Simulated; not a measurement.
The system is EuAg4Sb2.

```
Eu Sb Ag
1.0
     2.36195    1.36367    8.22967
    -2.36195    1.36367    8.22967
     0.00000   -2.72734    8.22967
Eu Sb Ag
1 2 4
Direct
  0.00000 0.00000 0.00000
  0.74366 0.74366 0.74366
  0.25634 0.25634 0.25634
  0.56589 0.56589 0.56589
  0.43411 0.43411 0.43411
  0.85804 0.85804 0.85804
  0.14196 0.14196 0.14196
```

| Quantity | Value |
| --- | --- |
| Program | unnamed code |
| Task | relaxation of cell and atoms |
| Functional | PBEsol |
| Potentials or basis | built-in PAW |
| Cutoff | 420 eV (not typed: the program's choice for these potentials) |
| k mesh | 7 × 7 × 7 |
| Occupations | fermi-dirac, width 0.05 eV |
| Spin | collinear spin, ferromagnetic start |
| Starting moments | [7.0, 0.0, 0.0, 0.0, 0.0, 0.0, 0.0] μB |

At the start: volume 22.72 Å³/atom.

Q: Where does the relaxation end?

A: It ends after 6 steps and the volume is 21.45 Å³/atom (-5.6 %); space group R-3m (No. 166, to 0.05 Å); moment 6.83 μB per cell.

Step by step:
```csv
step,energy change (eV),largest force (eV/Å),volume (Å³)
1,0.0000,0.1892,159.04
2,-0.0912,0.0828,146.57
3,-0.1138,0.0392,150.69
4,-0.1152,0.0193,150.27
5,-0.1155,0.0040,150.18
6,-0.1123,0.0046,150.18
```

Final structure:
```cif
data_structure
_symmetry_space_group_name_H-M 'P 1'
_symmetry_Int_Tables_number 1
_cell_length_a 8.4681
_cell_length_b 8.4681
_cell_length_c 8.4681
_cell_angle_alpha 31.847
_cell_angle_beta 31.847
_cell_angle_gamma 31.847
_cell_volume 150.18
loop_
_atom_site_label
_atom_site_type_symbol
_atom_site_fract_x
_atom_site_fract_y
_atom_site_fract_z
_atom_site_occupancy
Eu1 Eu 0.00000 0.00000 0.00000 1
Sb1 Sb 0.73936 0.73936 0.73936 1
Sb2 Sb 0.26064 0.26064 0.26064 1
Ag1 Ag 0.56445 0.56445 0.56445 1
Ag2 Ag 0.43555 0.43555 0.43555 1
Ag3 Ag 0.85597 0.85597 0.85597 1
Ag4 Ag 0.14403 0.14403 0.14403 1
```

Caveat: the plane-wave basis is chosen anew once the cell has moved, so the energies of steps on either side of that aren't comparable; a cell with one magnetic atom can't hold antiferromagnetic order, which such compounds often take; without U or exact exchange the f levels are misplaced, which can close gaps and shift moments and volumes; the PAW data sets come from PBE, with cores solved anew for the run's functional, which leaves a small shift of forces and pressure.

Time and hardware: a run of the PBEsol cell relaxation behind this (7 atoms in its input) took 3 min of wall time on 4 threads of Arm Neoverse V2, with a peak memory of 1.1 GiB. Launch command: `dft run input.yaml --threads 4 --pin off --max-ram 11264MiB --backend cpu --events-out ev --progress --plain --runs-dir out`. The host was shared, and the program was a development build.
